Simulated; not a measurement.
# MgTl: input, output and frames of a trajectory

The calculation used DFT PBE, scalar-relativistic, plane waves, PAW. Settings: plane waves to 420 eV, k-mesh 2×2×2 (shifted by 0.5, 0.5, 0.5 steps), Fermi–Dirac smearing 0.05 eV. The mesh is coarse. Spin–orbit coupling is left out, which can shift energies with elements as heavy as these. No spin polarisation.

16 atoms, starting at 1.01 times the perfect crystal's volume (space group Pm-3m, the cell as given, not relaxed at this level); constant energy, velocities drawn at 450 K, fixed cell; 30 steps of 3 fs. The run is short and not equilibrated.

The run converged.

Command:
```bash
dft run input.yaml --threads 4 --pin off --max-ram 5120MiB --backend cpu --events-out ev --progress --plain --runs-dir out
```

Input:
```yaml
crystal:
  lattice:
    - [0.0, 7.2941530014, 0.0]
    - [0.0, 0.0, 7.2941530014]
    - [7.2941530014, 0.0, 0.0]
  atoms:
    - { symbol: Mg, position: [0.0, 0.0, 0.0] }
    - { symbol: Mg, position: [0.0, 0.5, 0.0] }
    - { symbol: Mg, position: [0.5, 0.0, 0.0] }
    - { symbol: Mg, position: [0.5, 0.5, 0.0] }
    - { symbol: Mg, position: [0.0, 0.0, 0.5] }
    - { symbol: Mg, position: [0.0, 0.5, 0.5] }
    - { symbol: Mg, position: [0.5, 0.0, 0.5] }
    - { symbol: Mg, position: [0.5, 0.5, 0.5] }
    - { symbol: Tl, position: [0.25, 0.25, 0.25] }
    - { symbol: Tl, position: [0.25, 0.75, 0.25] }
    - { symbol: Tl, position: [0.75, 0.25, 0.25] }
    - { symbol: Tl, position: [0.75, 0.75, 0.25] }
    - { symbol: Tl, position: [0.25, 0.25, 0.75] }
    - { symbol: Tl, position: [0.25, 0.75, 0.75] }
    - { symbol: Tl, position: [0.75, 0.25, 0.75] }
    - { symbol: Tl, position: [0.75, 0.75, 0.75] }
basis:
  ecutwfc: 420
kpoints:
  mp_grid: { grid: [2, 2, 2], shift: [0.5, 0.5, 0.5] }
hamiltonian:
  xc: pbe
scf:
  occupations: { method: fermi_dirac, width: 0.05 }
  lower_state_search: "off"
  convergence: { dr2_threshold: 1.0e-07 }
output:
  forces: true
  stress: true
md:
  timestep: 3.0
  n_steps: 30
  ensemble: nve
  temperature: 450.0
  initial_velocities: maxwell_boltzmann
  seed: 58278
```

Output (its end):
```
...
SCF converged after 5 iterations
Free energy (F): -106945.555713 eV
Harris-Foulkes:  -106945.555713 eV  (|F-HF|=2.46e-8)
Internal energy: -106945.554946 eV  (E = F + TS)
E sigma→0 (E₀):  -106945.555329 eV
Entropy (-TS):   -0.000767 eV (-0.048 meV/atom)
Fermi energy:    9.184730 eV
--- Per-component energies (eV) ---
  E_band       = -2712.066176
  E_kinetic    = 3277.777876
  E_local      = -19531.103060  (includes V_loc(G=0)·N_el)
  E_nonlocal   = 3297.382891
  E_hartree    = 7052.685330
  E_xc         = -2075.362734
  E_vxc        = -1435.309623  (∫ρ·V_xc dr)
  E_paw        = -83663.325716  (= ΣΔE_a)
  E_vpaw       = -2426.184235  (= ΣTr[D̂ρ^β])
  E_aug_tail   = 0.000243  (compensation charges beyond the density's cutoff)
  E_ewald      = -15303.609776
  E_smearing   = -0.000767  (= −TS)
  E_closure    = -0.000000  (closes the sum)
  Σ components = -106945.555713   (vs F -106945.555713, Δ=0.00e0)
--- Forces (eV/Å), atoms counted from 1 ---
  atom   1  Mg     0.15574705    -0.18590927    -0.26959587
  atom   2  Mg     0.24674350     0.28367508    -0.08263735
  atom   3  Mg     0.09676326    -0.15636426     0.08608391
  atom   4  Mg     0.22864502    -0.06524579    -0.05868932
  atom   5  Mg     0.09869454     0.13654686     0.16920454
  atom   6  Mg    -0.17627518    -0.03791077     0.20955853
  atom   7  Mg    -0.36558318    -0.14475847    -0.12725962
  atom   8  Mg     0.18611707     0.02546430     0.07723498
  atom   9  Tl     0.18450489    -0.07087705     0.01876398
  atom  10  Tl    -0.22370203     0.04221046     0.42805247
  atom  11  Tl     0.04278366    -0.12525099    -0.31914277
  atom  12  Tl    -0.14298629    -0.10149233     0.01241842
  atom  13  Tl     0.05678471     0.19212667    -0.20207102
  atom  14  Tl    -0.00304672     0.41152451    -0.00852948
  atom  15  Tl     0.01338793    -0.25857629    -0.10325437
  atom  16  Tl    -0.39861493     0.05482945     0.16986339
  max |Σ_I F_I| component: 3.67e-5 eV/Å
--- Stress (GPa, compression-positive) ---
        0.404358       0.131379       0.014762
        0.131379       0.365862       0.138205
        0.014762       0.138205       0.325189
  P = ⅓ Tr σ = 0.3651 GPa (3.651 kbar)
--- MD trajectory: 30 steps, t = 0.0 → 90.0 fs ---
  final state: T = 242.6 K   F+E_penalty+E_count = -106945.55571299 eV   E_kin = 0.470408 eV
  conserved energy: peak-to-peak 5.908e-4 eV (3.692e-5 eV/atom) over 90.0 fs
```

Frames along the run (Å, eV/Å; dE is the potential energy from the first frame):

```xyz
16
Lattice="0.000 7.294 0.000 0.000 0.000 7.294 7.294 0.000 0.000" Properties=species:S:1:pos:R:3:forces:R:3 pbc="T T T" time_fs=0.00 dE_eV=0.0000 T_K=450
Mg    0.000    0.000    0.000    0.000    0.000    0.000
Mg    0.000    0.000    3.647    0.000    0.000    0.000
Mg    0.000    3.647    0.000    0.000    0.000    0.000
Mg    0.000    3.647    3.647    0.000    0.000    0.000
Mg    3.647    0.000    0.000    0.000    0.000    0.000
Mg    3.647    0.000    3.647    0.000    0.000    0.000
Mg    3.647    3.647    0.000    0.000    0.000    0.000
Mg    3.647    3.647    3.647    0.000    0.000    0.000
Tl    1.824    1.824    1.824    0.000    0.000    0.000
Tl    1.824    1.824    5.471    0.000    0.000    0.000
Tl    1.824    5.471    1.824    0.000    0.000    0.000
Tl    1.824    5.471    5.471    0.000    0.000    0.000
Tl    5.471    1.824    1.824    0.000    0.000    0.000
Tl    5.471    1.824    5.471    0.000    0.000    0.000
Tl    5.471    5.471    1.824    0.000    0.000    0.000
Tl    5.471    5.471    5.471    0.000    0.000    0.000
16
Lattice="0.000 7.294 0.000 0.000 0.000 7.294 7.294 0.000 0.000" Properties=species:S:1:pos:R:3:forces:R:3 pbc="T T T" time_fs=6.00 dE_eV=0.0109 T_K=444
Mg    0.004    0.035    0.034   -0.005   -0.054   -0.058
Mg   -0.013   -0.011    3.663    0.005   -0.009   -0.021
Mg    0.012    3.652   -0.016   -0.060   -0.009    0.015
Mg   -0.015    3.627    3.654   -0.007    0.058    0.001
Mg    3.598   -0.023   -0.031    0.082    0.020    0.059
Mg    3.650    0.016    3.624    0.011   -0.048    0.025
Mg    3.669    3.660    0.007    0.012   -0.002    0.006
Mg    3.608    3.631    3.648    0.097    0.047   -0.021
Tl    1.815    1.837    1.820    0.017   -0.011   -0.015
Tl    1.834    1.825    5.454   -0.033   -0.009    0.051
Tl    1.816    5.472    1.831   -0.001   -0.012    0.000
Tl    1.832    5.468    5.473   -0.046    0.004   -0.026
Tl    5.469    1.818    1.830   -0.028    0.035   -0.048
Tl    5.464    1.805    5.474   -0.005    0.039    0.031
Tl    5.474    5.483    1.824   -0.020   -0.042   -0.002
Tl    5.481    5.470    5.470   -0.018   -0.008    0.003
16
Lattice="0.000 7.294 0.000 0.000 0.000 7.294 7.294 0.000 0.000" Properties=species:S:1:pos:R:3:forces:R:3 pbc="T T T" time_fs=15.00 dE_eV=0.0656 T_K=416
Mg    0.010    0.087    0.084   -0.013   -0.131   -0.146
Mg   -0.032   -0.028    3.687    0.018   -0.017   -0.051
Mg    0.028    3.659   -0.039   -0.139   -0.024    0.034
Mg   -0.037    3.598    3.665   -0.015    0.137    0.005
Mg    3.527   -0.056   -0.075    0.205    0.058    0.152
Mg    3.656    0.037    3.591    0.018   -0.114    0.061
Mg    3.703    3.681    0.017    0.027   -0.009    0.015
Mg    3.553    3.609    3.648    0.236    0.118   -0.056
Tl    1.803    1.857    1.814    0.048   -0.022   -0.036
Tl    1.851    1.826    5.429   -0.089   -0.028    0.132
Tl    1.805    5.474    1.843   -0.001   -0.028   -0.002
Tl    1.844    5.463    5.477   -0.119   -0.009   -0.081
Tl    5.467    1.810    1.840   -0.065    0.097   -0.109
Tl    5.453    1.777    5.479   -0.012    0.093    0.078
Tl    5.479    5.501    1.825   -0.047   -0.101   -0.010
Tl    5.497    5.468    5.470   -0.051   -0.021    0.013
16
Lattice="0.000 7.294 0.000 0.000 0.000 7.294 7.294 0.000 0.000" Properties=species:S:1:pos:R:3:forces:R:3 pbc="T T T" time_fs=21.00 dE_eV=0.1232 T_K=386
Mg    0.014    0.119    0.115   -0.017   -0.179   -0.204
Mg   -0.044   -0.040    3.702    0.033   -0.016   -0.070
Mg    0.036    3.663   -0.054   -0.180   -0.036    0.046
Mg   -0.053    3.581    3.673   -0.016    0.180    0.007
Mg    3.483   -0.078   -0.102    0.284    0.094    0.216
Mg    3.660    0.050    3.570    0.013   -0.151    0.085
Mg    3.726    3.694    0.024    0.030   -0.016    0.018
Mg    3.520    3.596    3.647    0.320    0.163   -0.079
Tl    1.795    1.871    1.810    0.071   -0.026   -0.047
Tl    1.861    1.827    5.412   -0.128   -0.045    0.188
Tl    1.798    5.476    1.851    0.000   -0.037   -0.006
Tl    1.851    5.460    5.480   -0.169   -0.032   -0.125
Tl    5.465    1.804    1.847   -0.087    0.142   -0.143
Tl    5.446    1.759    5.483   -0.016    0.126    0.107
Tl    5.482    5.513    1.826   -0.061   -0.137   -0.017
Tl    5.507    5.467    5.470   -0.077   -0.030    0.024
16
Lattice="0.000 7.294 0.000 0.000 0.000 7.294 7.294 0.000 0.000" Properties=species:S:1:pos:R:3:forces:R:3 pbc="T T T" time_fs=27.00 dE_eV=0.1919 T_K=351
Mg    0.018    0.149    0.143   -0.019   -0.223   -0.259
Mg   -0.056   -0.052    3.716    0.054   -0.008   -0.087
Mg    0.042    3.667   -0.068   -0.209   -0.049    0.057
Mg   -0.068    3.566    3.680   -0.011    0.213    0.010
Mg    3.443   -0.098   -0.126    0.358    0.137    0.281
Mg    3.664    0.061    3.550    0.001   -0.182    0.108
Mg    3.749    3.707    0.031    0.025   -0.027    0.020
Mg    3.492    3.585    3.645    0.393    0.203   -0.101
Tl    1.787    1.884    1.806    0.096   -0.028   -0.056
Tl    1.872    1.828    5.396   -0.167   -0.063    0.243
Tl    1.791    5.477    1.858    0.002   -0.044   -0.014
Tl    1.859    5.457    5.482   -0.220   -0.066   -0.174
Tl    5.463    1.799    1.853   -0.104    0.187   -0.172
Tl    5.439    1.741    5.487   -0.020    0.157    0.133
Tl    5.485    5.524    1.827   -0.072   -0.170   -0.026
Tl    5.518    5.466    5.470   -0.106   -0.038    0.037
16
Lattice="0.000 7.294 0.000 0.000 0.000 7.294 7.294 0.000 0.000" Properties=species:S:1:pos:R:3:forces:R:3 pbc="T T T" time_fs=36.00 dE_eV=0.3015 T_K=295
Mg    0.023    0.187    0.178   -0.014   -0.278   -0.335
Mg   -0.072   -0.069    3.734    0.097    0.019   -0.109
Mg    0.045    3.672   -0.088   -0.227   -0.073    0.071
Mg   -0.092    3.551    3.692    0.008    0.238    0.012
Mg    3.393   -0.124   -0.154    0.450    0.212    0.371
Mg    3.670    0.072    3.523   -0.032   -0.212    0.142
Mg    3.784    3.725    0.042    0.000   -0.049    0.016
Mg    3.460    3.574    3.639    0.474    0.250   -0.126
Tl    1.776    1.904    1.800    0.133   -0.025   -0.063
Tl    1.887    1.829    5.373   -0.220   -0.088    0.320
Tl    1.780    5.479    1.870    0.005   -0.054   -0.033
Tl    1.869    5.452    5.484   -0.290   -0.128   -0.247
Tl    5.460    1.792    1.862   -0.122    0.248   -0.205
Tl    5.428    1.714    5.493   -0.025    0.201    0.162
Tl    5.489    5.541    1.828   -0.083   -0.212   -0.040
Tl    5.533    5.465    5.470   -0.155   -0.049    0.062
16
Lattice="0.000 7.294 0.000 0.000 0.000 7.294 7.294 0.000 0.000" Properties=species:S:1:pos:R:3:forces:R:3 pbc="T T T" time_fs=42.00 dE_eV=0.3688 T_K=260
Mg    0.026    0.208    0.195   -0.005   -0.304   -0.376
Mg   -0.082   -0.081    3.745    0.132    0.047   -0.121
Mg    0.043    3.673   -0.100   -0.221   -0.090    0.079
Mg   -0.107    3.544    3.700    0.029    0.238    0.013
Mg    3.368   -0.138   -0.166    0.491    0.261    0.419
Mg    3.673    0.075    3.508   -0.061   -0.221    0.164
Mg    3.808    3.737    0.050   -0.028   -0.067    0.008
Mg    3.447    3.572    3.633    0.507    0.268   -0.134
Tl    1.768    1.917    1.796    0.155   -0.022   -0.062
Tl    1.897    1.829    5.358   -0.248   -0.101    0.364
Tl    1.772    5.480    1.877    0.007   -0.060   -0.051
Tl    1.875    5.448    5.486   -0.327   -0.170   -0.285
Tl    5.457    1.788    1.867   -0.126    0.282   -0.221
Tl    5.421    1.697    5.497   -0.028    0.228    0.173
Tl    5.491    5.552    1.828   -0.086   -0.236   -0.050
Tl    5.543    5.463    5.470   -0.191   -0.053    0.080
16
Lattice="0.000 7.294 0.000 0.000 0.000 7.294 7.294 0.000 0.000" Properties=species:S:1:pos:R:3:forces:R:3 pbc="T T T" time_fs=48.00 dE_eV=0.4239 T_K=232
Mg    0.029    0.224    0.207    0.009   -0.321   -0.407
Mg   -0.089   -0.092    3.753    0.168    0.081   -0.130
Mg    0.038    3.674   -0.110   -0.202   -0.109    0.086
Mg   -0.123    3.541    3.708    0.055    0.225    0.011
Mg    3.350   -0.148   -0.172    0.511    0.302    0.450
Mg    3.676    0.075    3.495   -0.094   -0.220    0.185
Mg    3.831    3.748    0.058   -0.065   -0.086   -0.003
Mg    3.442    3.573    3.625    0.520    0.272   -0.133
Tl    1.761    1.931    1.792    0.174   -0.019   -0.058
Tl    1.906    1.830    5.343   -0.270   -0.107    0.398
Tl    1.765    5.481    1.885    0.010   -0.066   -0.074
Tl    1.881    5.444    5.487   -0.350   -0.204   -0.309
Tl    5.455    1.785    1.872   -0.124    0.307   -0.233
Tl    5.414    1.680    5.502   -0.029    0.254    0.177
Tl    5.494    5.563    1.829   -0.085   -0.255   -0.060
Tl    5.552    5.462    5.470   -0.229   -0.054    0.099
16
Lattice="0.000 7.294 0.000 0.000 0.000 7.294 7.294 0.000 0.000" Properties=species:S:1:pos:R:3:forces:R:3 pbc="T T T" time_fs=54.00 dE_eV=0.4626 T_K=212
Mg    0.032    0.236    0.213    0.028   -0.326   -0.426
Mg   -0.094   -0.102    3.760    0.205    0.119   -0.135
Mg    0.030    3.672   -0.120   -0.171   -0.127    0.092
Mg   -0.137    3.542    3.716    0.085    0.200    0.007
Mg    3.338   -0.153   -0.172    0.505    0.326    0.460
Mg    3.677    0.073    3.484   -0.128   -0.210    0.204
Mg    3.854    3.757    0.066   -0.109   -0.105   -0.017
Mg    3.443    3.578    3.615    0.513    0.261   -0.122
Tl    1.754    1.944    1.788    0.189   -0.017   -0.051
Tl    1.915    1.830    5.330   -0.283   -0.106    0.423
Tl    1.758    5.482    1.892    0.012   -0.072   -0.100
Tl    1.886    5.440    5.487   -0.356   -0.224   -0.313
Tl    5.452    1.781    1.876   -0.114    0.322   -0.241
Tl    5.407    1.664    5.507   -0.030    0.279    0.172
Tl    5.496    5.573    1.829   -0.080   -0.270   -0.069
Tl    5.561    5.461    5.470   -0.266   -0.051    0.117
16
Lattice="0.000 7.294 0.000 0.000 0.000 7.294 7.294 0.000 0.000" Properties=species:S:1:pos:R:3:forces:R:3 pbc="T T T" time_fs=63.00 dE_eV=0.4863 T_K=200
Mg    0.038    0.245    0.211    0.063   -0.313   -0.428
Mg   -0.096   -0.113    3.767    0.251    0.177   -0.136
Mg    0.014    3.667   -0.132   -0.107   -0.152    0.098
Mg   -0.156    3.547    3.729    0.134    0.145   -0.003
Mg    3.335   -0.153   -0.159    0.449    0.327    0.433
Mg    3.676    0.063    3.474   -0.172   -0.179    0.225
Mg    3.884    3.768    0.077   -0.183   -0.131   -0.045
Mg    3.460    3.593    3.597    0.469    0.221   -0.089
Tl    1.745    1.964    1.781    0.201   -0.018   -0.037
Tl    1.927    1.830    5.310   -0.287   -0.089    0.441
Tl    1.747    5.484    1.903    0.016   -0.081   -0.148
Tl    1.893    5.433    5.486   -0.334   -0.224   -0.277
Tl    5.447    1.778    1.883   -0.087    0.323   -0.244
Tl    5.396    1.640    5.515   -0.029    0.316    0.149
Tl    5.500    5.587    1.830   -0.067   -0.284   -0.081
Tl    5.574    5.459    5.471   -0.318   -0.038    0.141
16
Lattice="0.000 7.294 0.000 0.000 0.000 7.294 7.294 0.000 0.000" Properties=species:S:1:pos:R:3:forces:R:3 pbc="T T T" time_fs=69.00 dE_eV=0.4816 T_K=202
Mg    0.043    0.245    0.202    0.088   -0.293   -0.413
Mg   -0.092   -0.118    3.769    0.272    0.214   -0.131
Mg    0.001    3.661   -0.138   -0.058   -0.164    0.100
Mg   -0.167    3.554    3.737    0.165    0.100   -0.013
Mg    3.341   -0.147   -0.143    0.385    0.303    0.389
Mg    3.672    0.053    3.472   -0.193   -0.150    0.234
Mg    3.901    3.774    0.084   -0.234   -0.144   -0.065
Mg    3.479    3.606    3.584    0.420    0.181   -0.058
Tl    1.739    1.977    1.776    0.202   -0.023   -0.026
Tl    1.934    1.830    5.299   -0.280   -0.068    0.444
Tl    1.740    5.484    1.910    0.020   -0.089   -0.184
Tl    1.897    5.428    5.485   -0.300   -0.206   -0.228
Tl    5.444    1.776    1.886   -0.061    0.309   -0.241
Tl    5.389    1.625    5.521   -0.026    0.339    0.123
Tl    5.502    5.596    1.830   -0.053   -0.286   -0.088
Tl    5.582    5.457    5.472   -0.348   -0.022    0.154
16
Lattice="0.000 7.294 0.000 0.000 0.000 7.294 7.294 0.000 0.000" Properties=species:S:1:pos:R:3:forces:R:3 pbc="T T T" time_fs=75.00 dE_eV=0.4651 T_K=210
Mg    0.049    0.241    0.187    0.112   -0.266   -0.384
Mg   -0.085   -0.119    3.769    0.282    0.244   -0.121
Mg   -0.013    3.653   -0.143   -0.008   -0.171    0.099
Mg   -0.175    3.562    3.746    0.192    0.051   -0.025
Mg    3.352   -0.137   -0.121    0.308    0.265    0.332
Mg    3.665    0.041    3.472   -0.203   -0.118    0.236
Mg    3.915    3.777    0.090   -0.282   -0.152   -0.085
Mg    3.504    3.623    3.569    0.360    0.136   -0.021
Tl    1.733    1.990    1.772    0.200   -0.032   -0.014
Tl    1.941    1.829    5.287   -0.268   -0.041    0.441
Tl    1.733    5.485    1.916    0.025   -0.098   -0.221
Tl    1.900    5.422    5.484   -0.257   -0.178   -0.165
Tl    5.441    1.775    1.889   -0.030    0.285   -0.234
Tl    5.381    1.610    5.527   -0.022    0.361    0.091
Tl    5.504    5.604    1.830   -0.037   -0.284   -0.093
Tl    5.589    5.455    5.474   -0.372   -0.003    0.163
16
Lattice="0.000 7.294 0.000 0.000 0.000 7.294 7.294 0.000 0.000" Properties=species:S:1:pos:R:3:forces:R:3 pbc="T T T" time_fs=84.00 dE_eV=0.4285 T_K=229
Mg    0.061    0.228    0.154    0.143   -0.218   -0.321
Mg   -0.067   -0.115    3.766    0.271    0.275   -0.100
Mg   -0.034    3.635   -0.147    0.061   -0.168    0.094
Mg   -0.182    3.574    3.757    0.221   -0.022   -0.045
Mg    3.377   -0.115   -0.080    0.181    0.190    0.234
Mg    3.649    0.021    3.479   -0.197   -0.069    0.226
Mg    3.928    3.777    0.097   -0.340   -0.153   -0.113
Mg    3.552    3.651    3.547    0.258    0.067    0.038
Tl    1.725    2.009    1.765    0.191   -0.053    0.006
Tl    1.951    1.829    5.272   -0.243    0.007    0.433
Tl    1.722    5.485    1.925    0.034   -0.113   -0.280
Tl    1.904    5.413    5.482   -0.187   -0.130   -0.058
Tl    5.435    1.774    1.893    0.022    0.233   -0.217
Tl    5.370    1.589    5.536   -0.012    0.392    0.033
Tl    5.506    5.616    1.829   -0.008   -0.272   -0.100
Tl    5.598    5.453    5.476   -0.394    0.032    0.170
16
Lattice="0.000 7.294 0.000 0.000 0.000 7.294 7.294 0.000 0.000" Properties=species:S:1:pos:R:3:forces:R:3 pbc="T T T" time_fs=90.00 dE_eV=0.4024 T_K=243
Mg    0.071    0.216    0.127    0.156   -0.186   -0.270
Mg   -0.050   -0.107    3.763    0.247    0.284   -0.083
Mg   -0.047    3.621   -0.148    0.097   -0.156    0.086
Mg   -0.182    3.583    3.764    0.229   -0.065   -0.059
Mg    3.397   -0.096   -0.048    0.099    0.137    0.169
Mg    3.635    0.005    3.488   -0.176   -0.038    0.210
Mg    3.931    3.775    0.099   -0.366   -0.145   -0.127
Mg    3.588    3.670    3.533    0.186    0.025    0.077
Tl    1.720    2.022    1.760    0.185   -0.071    0.019
Tl    1.957    1.828    5.263   -0.224    0.042    0.428
Tl    1.715    5.485    1.931    0.043   -0.125   -0.319
Tl    1.906    5.407    5.480   -0.143   -0.101    0.012
Tl    5.432    1.774    1.896    0.057    0.192   -0.202
Tl    5.363    1.576    5.542   -0.003    0.412   -0.009
Tl    5.508    5.623    1.829    0.013   -0.259   -0.103
Tl    5.604    5.451    5.478   -0.399    0.055    0.170
```

Wall-clock times with 16 atoms in the input: PBE single point, 1.4 s; PBE dynamics run, 74 s. They ran on 4 threads (processor not recorded). The times give a sense of scale, and aren't a controlled comparison. The program was a development build.
